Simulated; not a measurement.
## VS$_{2}$ at several levels of theory

One geometry, relaxed with PBE+D3(BJ), and single points on it; plane waves with PAW potentials, scalar-relativistic unless the row names spin-orbit coupling. Collinear spin, which adds to the cost, in r2SCAN; no spin polarisation in PBE+D3(BJ), PBEsol. Meshes are on the primitive cell of 3 atoms. Gaps are the least over mesh and band path; pressure is positive in compression. Smearing is Gaussian, 0.10 eV.

Space group P-3m1 (No. 164). a = 3.140 Å, b = 3.140 Å, c = 5.605 Å, α = 90.00°, β = 90.00°, γ = 120.00°
| atom | site | symmetry | x | y | z |
| --- | --- | --- | --- | --- | --- |
| V | 1a | -3m. | 0.0000 | 0.0000 | 0.0000 |
| S | 2d | 3m. | 0.6667 | 0.3333 | 0.7384 |

```json
{"level": "PBE+D3(BJ)", "cutoff (eV)": "420", "k mesh": "18×18×8", "gap (eV)": "0", "pressure (GPa)": "0.0", "largest moment (μB)": "0.00", "rough cost with bands (core-min)": "1"}
{"level": "r2SCAN", "cutoff (eV)": "500", "k mesh": "18×18×8", "gap (eV)": "0", "pressure (GPa)": "5.7", "largest moment (μB)": "0.75", "rough cost with bands (core-min)": "4"}
{"level": "PBEsol", "cutoff (eV)": "420", "k mesh": "18×18×8", "gap (eV)": "0", "pressure (GPa)": "-0.9", "largest moment (μB)": "0.00", "rough cost with bands (core-min)": "1"}
```

The state reached may not be the lowest one. The cell holds one magnetic atom, so it can only be ferromagnetic; an antiferromagnetic order may lie lower. 

Hardware for the timed runs behind this: one thread of Arm Neoverse V2. The hosts were shared, and the program was a development build.
